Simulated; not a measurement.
The system is SrMn2P2.

```xyz
5
Lattice="3.8517 0.0000 0.0000 -1.9259 3.3357 0.0000 0.0000 0.0000 7.1257" Properties=species:S:1:pos:R:3 pbc="T T T"
Sr    0.0000    0.0000    0.0000
Mn    0.0000    2.2238    4.3626
Mn    1.9259    1.1119    2.7632
P     0.0000    2.2238    2.0954
P     1.9259    1.1119    5.0304
```

The cell is a database's computed one.

- Program: an electronic-structure code
- Task: relaxation of cell and atoms
- Functional: PBEsol
- Potentials or basis: built-in PAW
- Cutoff: 420 eV (not typed: the program's choice for these potentials)
- k mesh: 8 × 8 × 4
- Occupations: fermi-dirac, width 0.05 eV
- Spin: collinear spin, ferromagnetic start
- Starting moments: [0.0, 4.0, 4.0, 0.0, 0.0] μB

At the start: volume 18.31 Å³/atom.

Task: How do energy, volume and symmetry change on relaxing?

Result: It ends after 6 steps and the volume is 17.33 Å³/atom (-5.3 %); space group P-3m1 (No. 164, to 0.05 Å); moment 3.52 μB per cell.

The path:
```csv
step,energy change (eV),largest force (eV/Å),volume (Å³)
1,0.0000,0.2682,91.55
2,-0.0607,0.4230,87.33
3,-0.0832,0.0739,86.41
4,-0.0840,0.0134,86.70
5,-0.0840,0.0020,86.66
6,-0.0834,0.0020,86.66
```

Final structure:
```xyz
5
Lattice="3.7684 0.0000 0.0000 -1.8842 3.2635 0.0000 0.0000 0.0000 7.0467" Properties=species:S:1:pos:R:3 pbc="T T T"
Sr    0.0000    0.0000    0.0000
Mn    0.0000    2.1757    4.3047
Mn    1.8842    1.0878    2.7420
P     0.0000    2.1757    2.0785
P     1.8842    1.0878    4.9682
```

Caveat: the plane-wave basis is chosen anew once the cell has moved, so the energies of steps on either side of that aren't comparable; only a ferromagnetic start was run, and an antiferromagnetic order may lie lower in energy; the PAW data sets come from PBE, with cores solved anew for the run's functional, which leaves a small shift of forces and pressure.

The PBEsol cell relaxation behind this (5 atoms in its input) needed 48 s of wall time on 2 threads of Arm Neoverse V2, with a peak memory of 0.5 GiB. Launch command: `dft run input.yaml --threads 2 --pin off --max-ram 5120MiB --backend cpu --events-out ev --progress --plain --runs-dir out`. The host was shared, and the program was a development build.
